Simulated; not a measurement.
Method: DFT PBE, scalar-relativistic, plane waves, PAW.

Cutoff 420 eV; k points 6×6×4 on the computed 4-atom cell (Γ-centred); Gaussian smearing, width 0.02 eV; no spin polarisation.

```
CELL_PARAMETERS angstrom
4.72845 0.00000 0.00000
0.00000 4.72845 0.00000
0.00000 0.00000 6.42936
ATOMIC_POSITIONS crystal
Ag 0.00000 0.00000 0.00000
Ag 0.50000 0.50000 0.00000
I 0.00000 0.50000 0.68890
I 0.50000 0.00000 0.31110
```

Question: Is this geometry at equilibrium? Which atom feels the largest force?

Answer: It isn't. Atom 3 (I) feels (0.00, 0.00, 1.11) eV/Å, 1.105 eV/Å in size, and symmetry-related atoms feel the same size.

Question: Give all forces and the stress.

Answer:
```tsv
atom	Fx	Fy	Fz
Ag1	0.000	0.000	0.000
Ag2	0.000	0.000	0.000
I3	0.000	0.000	1.105
I4	0.000	0.000	-1.105
```
Stress (GPa, compression positive):
```
-2.99  0.00  0.00
 0.00 -2.99  0.00
 0.00  0.00 -3.85
```

 The cell holds layers, and where no dispersion correction was added their binding is poorly described.

This form isn't the usual stable structure of the compound.

Timing: the PBE single point behind this (4 atoms in its input) needed 8.8 s of wall time on one thread (processor not recorded). The program was a development build.
